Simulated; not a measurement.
# NbN: response to strain

Aim: deform NbN (equal xx and yy strain of +2 %) and compute stress, forces and field gradients with LAPW, PAW and all-electron datasets made for the crystal.

Program: an electronic-structure code. Level of theory: DFT PBEsol, scalar-relativistic. These are calculated values, not measurements.

## 1. The structure to begin with

It takes space group Fm-3m (No. 225, cubic). Conventional cell: a = 4.389 Å, b = 4.389 Å, c = 4.389 Å, α = 90.00°, β = 90.00°, γ = 90.00°. Nb (site symmetry m-3m) is surrounded by 6 N at 2.19 Å. N (site symmetry m-3m) has 6 Nb at 2.19 Å as nearest neighbours.

Coordinates:

```cif
data_structure
_symmetry_space_group_name_H-M 'Fm-3m'
_symmetry_Int_Tables_number 225
_cell_length_a 4.3890
_cell_length_b 4.3890
_cell_length_c 4.3890
_cell_angle_alpha 90.000
_cell_angle_beta 90.000
_cell_angle_gamma 90.000
_cell_volume 84.55
loop_
_atom_site_label
_atom_site_type_symbol
_atom_site_symmetry_multiplicity
_atom_site_Wyckoff_symbol
_atom_site_fract_x
_atom_site_fract_y
_atom_site_fract_z
_atom_site_occupancy
Nb1 Nb 4 b 0.50000 0.00000 0.00000 1
N1 N 4 a 0.00000 0.00000 0.00000 1
```

The file gives the conventional cell by its symmetry; the runs use the cell typed in the input.

Atoms are numbered in the order of the input: Nb1, N2.

## 2. The deformed structure

Space group Fm-3m before, I4/mmm after.

## 3. LAPW, all electrons

File input.yaml:

```yaml
crystal:
  lattice:
    - [0.0, 2.23839, 2.1945]
    - [2.23839, 0.0, 2.1945]
    - [2.23839, 2.23839, 0.0]
  atoms:
    - { symbol: Nb, position: [0.5, 0.5, 0.5] }
    - { symbol: "N", position: [0.0, 0.0, 0.0] }
kpoints:
  mp_grid: { grid: [14, 14, 14] }
  band_path:
    path:
      - [0.0, 0.0, 0.0]
      - [0.0, 0.5, 0.5]
      - [0.25, 0.75, 0.5]
      - [0.0, 0.5, 0.0]
      - [0.0, 0.0, 0.0]
      - [0.5, 0.5, 0.0]
      - [0.38005, 0.61995, 0.0]
      - [-0.38005, 0.38005, 0.0]
      - [0.0, 0.0, 0.0]
    npoints: 5
scf:
  occupations: { method: fermi_dirac, width: 0.08 }
hamiltonian:
  xc: pbesol
  pseudopotentials: { kind: all_electron, lapw: { basis_error: 0.001 } }
output:
  forces: true
  stress: true
  eigenvalues: true
```

Run with:

```sh
$ dft run input.yaml --threads 1 --pin off --max-ram 3072MiB --backend cpu --events-out ev --progress --plain --runs-dir out
```

Log, cut to the lines that bear on the results:

```text
LAPW: plane waves up to 9.090 Å⁻¹, error target 1.0e-3 eV per atom; small_component_spin mean_spin; N in spheres of 0.997 Å, 7 of its electrons in bands, Dirac shells []; Nb in spheres of 1.198 Å, 31 of its electrons in bands, Dirac shells []
[...]
Pseudopotentials: kind: all_electron
Pseudopotential: Nb, LAPW, valence charge 31, Koelling and Harmon's equation, gaussian nucleus
Pseudopotential: N, LAPW, valence charge 7, Koelling and Harmon's equation, gaussian nucleus
Functional definition: PBEsol
[...]
Crystal: 2 atoms, lattice volume = 21.991 Å³
Basis set: ecut = 314.795695323186 eV, 283 PW (Γ), exchange–correlation at level 2
Bands: 23, of which v1, the nominal top of the filled ones, is band 19 counted from 1 (18 counted from 0)
Symmetry: 16 space group operations
Space group: I4/mmm (ITA 139), of the structure as read, at distance tolerance 2.8e-5 Å
k-points: 244 of 2744
[...]
SCF iter   1: F=—  HF=-105379.072641 eV  |F-HF|=—  |Δ(HF+E_count)|=         —  Δρ=1.59e-1  dr2=7.13e0  ethr=1.88e-2  ⟨swp⟩=2.0  Hψ=67473  notcnv=0
[...]
the basis was enlarged: its passes take 155.9 KiB over the memory plan, 1 of 1 planned eigensolver slots
[...]
SCF iter  10: F=-105375.800657 eV  HF=-105375.800657 eV  |F-HF|=7.26e-9  |Δ(HF+E_count)|=   6.26e-8  Δρ=5.05e-6  dr2=6.93e-9  ethr=4.13e-10  ⟨swp⟩=2.0  Hψ=18432  notcnv=0
[...]
NSCF: frozen V_eff on 41 k-points
SCF converged after 10 iterations
Free energy (F): -105375.800657 eV
[...]
E sigma→0 (E₀):  -105375.789864 eV
Entropy (-TS):   -0.021586 eV (-10.793 meV/atom)
Fermi energy:    21.437347 eV
[...]
--- Forces (eV/Å), atoms counted from 1 ---
  atom   1  Nb     0.00000000    -0.00000000     0.00000000
  atom   2  N     -0.00000000     0.00000000     0.00000000
[...]
--- Stress (GPa, compression-positive) ---
      -16.435847       0.000000      -0.000000
        0.000000     -16.435847      -0.000000
       -0.000000      -0.000000      -7.458053
  P = ⅓ Tr σ = -13.4432 GPa (-134.432 kbar)
--- Band table (eV; the first three rows and the last of 244) ---
[...]
```

It took 39 s on 1 thread of Intel Xeon Platinum 8488C (Sapphire Rapids), shared host; peak memory 0.72 GiB.

Result: pressure -13.44 GPa; no gap.

## 4. PAW on the default files

File input.yaml:

```yaml
crystal:
  lattice:
    - [0.0, 2.23839, 2.1945]
    - [2.23839, 0.0, 2.1945]
    - [2.23839, 2.23839, 0.0]
  atoms:
    - { symbol: Nb, position: [0.5, 0.5, 0.5] }
    - { symbol: "N", position: [0.0, 0.0, 0.0] }
kpoints:
  mp_grid: { grid: [14, 14, 14] }
scf:
  occupations: { method: fermi_dirac, width: 0.08 }
hamiltonian:
  xc: pbesol
  pseudopotentials: { kind: paw }
output:
  forces: true
  stress: true
  eigenvalues: true
  efg: { contact_densities: true }
```

Run with:

```sh
$ dft run input.yaml --threads 1 --pin off --max-ram 3072MiB --backend cpu --events-out ev --progress --plain --runs-dir out
```

Log, cut to the lines that bear on the results:

```text
Nb: output.efg is read without spin–orbit coupling, which moves field gradients at and beside such atoms by some per cent and up to a factor of two; PAW files take it under magnetization.noncollinear and magnetization.spin_orbit
[...]
Pseudopotentials: kind: paw
Pseudopotential: Nb, paw, valence charge 13, recommended cutoff 420 eV (normal)
Pseudopotential: N, paw, valence charge 5, recommended cutoff 420 eV (normal)
Functional definition: PBEsol
[...]
Crystal: 2 atoms, lattice volume = 21.991 Å³
Basis set: ecut = 420 eV, 411 PW (Γ), exchange–correlation on 48×48×48 points (8 copies of the dense FFT grid, shifted against one another)
Bands: 13, of which v1, the nominal top of the filled ones, is band 9 counted from 1 (8 counted from 0)
Symmetry: 16 space group operations
Space group: I4/mmm (ITA 139), of the structure as read, at distance tolerance 2.8e-5 Å
k-points: 244 of 2744
[...]
  atom   1  Nb     0.00000000    -0.00000000    -0.00000000
  atom   2  N     -0.00000000     0.00000000     0.00000000
[...]
--- Stress (GPa, compression-positive) ---
      -16.387045       0.000000      -0.000000
        0.000000     -16.387045      -0.000000
       -0.000000      -0.000000      -7.391208
  P = ⅓ Tr σ = -13.3884 GPa (-133.884 kbar)
--- PAW observables at the nuclei: V_zz in 10²¹ V/m², potentials from the cell's mean, atoms counted from 1 ---
  atom   1  Nb V_zz =    -3.348096   η = 0.0000   by run symmetry: allowed
            electrostatic potential = -6144.454063 V   contact ρ = 540024.850541 e/Å³
  atom   2  N  V_zz =    -0.711556   η = 0.0000   by run symmetry: allowed
            electrostatic potential = -524.835105 V   contact ρ = 1404.472465 e/Å³
--- Band table (eV; the first three rows and the last of 244) ---
  k-point 0: bands = ["-36.6436", "-12.3722", "-12.3682", "-12.3682", "2.3118", "16.3955", "16.3955", "16.4791", "17.6408", "17.6408", "17.8546", "19.3635", "19.5483", "22.5714", "28.9590", "41.4022", "41.8545"]
[...]
```

It took 4.7 s on 1 thread of Intel Xeon Platinum 8488C (Sapphire Rapids), shared host; peak memory 0.44 GiB.

Read from it: pressure -13.39 GPa; no gap; Vzz Nb1 -3.35 (η = 0.00), N2 -0.71 (η = 0.00) (10²¹ V/m²).

## 5. All-electron PAW on datasets made for the crystal

Edit input.yaml of step 4 so:

```diff
@@ -14,3 +14,3 @@
   xc: pbesol
-  pseudopotentials: { kind: paw }
+  pseudopotentials: { kind: all_electron, datasets: crystal }
 output:
```

Run with:

```sh
$ dft run input.yaml --threads 1 --pin off --max-ram 3072MiB --backend cpu --events-out ev --progress --plain --runs-dir out
```

Log, cut to the lines that bear on the results:

```text
[...]
band count auto-derived: 15 (N_el = 18.0; filled up to band 9; 13 by the electrons, moments and atoms)
Nb: output.efg is read without spin–orbit coupling, which moves field gradients at and beside such atoms by some per cent and up to a factor of two; PAW files take it under magnetization.noncollinear and magnetization.spin_orbit
[...]
Pseudopotentials: kind: all_electron
Pseudopotential: Nb, paw, valence charge 13, recommended cutoff 360 eV (normal), Koelling and Harmon's equation, gaussian nucleus
Pseudopotential: N, paw, valence charge 5, recommended cutoff 360 eV (normal), Koelling and Harmon's equation, gaussian nucleus
Functional definition: PBEsol
[...]
Crystal: 2 atoms, lattice volume = 21.991 Å³
Basis set: ecut = 360 eV, 331 PW (Γ), exchange–correlation on 40×40×40 points (8 copies of the dense FFT grid, shifted against one another)
[...]
--- Forces (eV/Å), atoms counted from 1 ---
  atom   1  Nb     0.00000000    -0.00000000    -0.00000000
  atom   2  N     -0.00000000     0.00000000     0.00000000
[...]
--- Stress (GPa, compression-positive) ---
      -16.435720       0.000000      -0.000000
        0.000000     -16.435720      -0.000000
       -0.000000      -0.000000      -7.457639
  P = ⅓ Tr σ = -13.4430 GPa (-134.430 kbar)
--- PAW observables at the nuclei: V_zz in 10²¹ V/m², potentials from the cell's mean, atoms counted from 1 ---
  atom   1  Nb V_zz =    -3.460291   η = 0.0000   by run symmetry: allowed
            electrostatic potential = -6142.652030 V   contact ρ = 540079.775386 e/Å³
  atom   2  N  V_zz =    -0.708185   η = 0.0000   by run symmetry: allowed
            electrostatic potential = -524.069186 V   contact ρ = 1404.728965 e/Å³
--- Band table (eV; the first three rows and the last of 244) ---
  k-point 0: bands = ["-34.8306", "-10.5555", "-10.5518", "-10.5518", "4.1267", "18.2067", "18.2067", "18.2905", "19.4519", "19.4519", "19.6660", "21.1723", "21.3569", "24.3936"]
[...]
```

Run time: 15 s. Hardware: 1 thread of Intel Xeon Platinum 8488C (Sapphire Rapids), shared host; peak memory 0.62 GiB.

In short: pressure -13.44 GPa; no gap; Vzz Nb1 -3.46 (η = 0.00), N2 -0.71 (η = 0.00) (10²¹ V/m²).

## 6. Side by side

Stress (GPa, compression positive):

| method | xx | yy | zz | yz | xz | xy |
| --- | --- | --- | --- | --- | --- | --- |
| LAPW | -16.44 | -16.44 | -7.46 | 0.00 | 0.00 | 0.00 |
| PAW | -16.39 | -16.39 | -7.39 | 0.00 | 0.00 | 0.00 |
| crystal datasets | -16.44 | -16.44 | -7.46 | 0.00 | 0.00 | 0.00 |

```
          method  pressure (GPa)  Vzz Nb1 (10²¹ V/m²)  Vzz N2 (10²¹ V/m²)  SCF cycles, all passes
            LAPW          -13.44                    –                   –                      10
             PAW          -13.39                -3.35               -0.71                       6
crystal datasets          -13.44                -3.46               -0.71                       9
```

## 7. What came out

```
                                 quantity                                                 value
                                 pressure  LAPW -13.44, PAW -13.39, crystal datasets -13.44 GPa
largest shear or deviatoric stress (LAPW)                                              5.99 GPa
```

What this shows: The largest part of the stress beyond the pressure is 5.99 GPa in size, in the zz component; the atoms are carried along and not relaxed. No run of the undeformed cell stands beside it, so the pressure holds what the given cell had before the change. PAW: stress within 0.07 GPa of LAPW. Crystal datasets: stress within 0.01 GPa of LAPW.
